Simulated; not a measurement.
## Step by step: TiPt, relaxation of cell and atoms

Theory: DFT, PBE, all-electron LAPW, scalar-relativistic.

Command: `dft run input.yaml --threads 1 --pin off --max-ram 2048MiB --backend cpu --events-out ev --progress --plain --runs-dir out` The run took 34 s on 1 thread of Intel(R) Xeon(R) 6975P-C (Granite Rapids), with other jobs on the host, peak memory 0.43 GiB.

```yaml
crystal:
  lattice:
    - [3.1471886123, 0.0, 0.0]
    - [0.0, 3.1471886123, 0.0]
    - [0.0, 0.0, 3.1471886123]
  atoms:
    - { symbol: Ti, position: [0.5, 0.5, 0.5] }
    - { symbol: Pt, position: [0.0, 0.0, 0.0] }
kpoints:
  mp_grid: { grid: [10, 10, 10] }
scf:
  occupations: { method: fermi_dirac, width: 0.05 }
hamiltonian:
  xc: pbe
  pseudopotentials: { kind: all_electron, lapw: { basis_error: 0.001 } }
output:
  forces: true
  stress: true
relax:
  f_tol: 0.005
  max_steps: 80
  cell: {}
```

No spin–orbit coupling, which matters for the heavy atoms here.

The cell is the one relaxed in the Materials Project (mp-11552); entries there can be hypothetical. The listed cell was then made from it by scaling, straining or moving an atom.

Each frame lists the cell vectors (Å), then Cartesian positions (Å); symmetry keeps all forces zero. Free energies count from the first step, -524192.2154 eV.

The walk took 5 evaluations in all; steps that aren't listed are left out.

Step 1: E = 0.0 meV, P = 6.21 GPa

```
cell 3.1472 0.0000 0.0000 0.0000 3.1472 0.0000 0.0000 0.0000 3.1472
Ti    1.5736    1.5736    1.5736
Pt    0.0000    0.0000    0.0000
```

Step 2:

```
cell 3.2224 0.0000 0.0000 0.0000 3.2224 0.0000 0.0000 0.0000 3.2224
Ti    1.6112    1.6112    1.6112
Pt    0.0000    0.0000    0.0000
```

Problem. Give the energy, pressure of step 2.

Solution. E = +8.9 meV, P = -6.60 GPa, step rejected
```
Ti    1.6112    1.6112    1.6112
Pt    0.0000    0.0000    0.0000
```

Problem. How does the relaxation end?

Solution. It converges, with a = 3.180 Å, b = 3.180 Å, c = 3.180 Å, α = 90.00°, β = 90.00°, γ = 90.00° (conventional cell, space group Pm-3m). The last solve (on a basis chosen afresh for the final cell, so its energy is not quite comparable) gives E = -18.8 meV, P = 0.00 GPa:
```
cell 3.1804 0.0000 0.0000 0.0000 3.1804 0.0000 0.0000 0.0000 3.1804
Ti    1.5902    1.5902    1.5902
Pt    0.0000    0.0000    0.0000
```
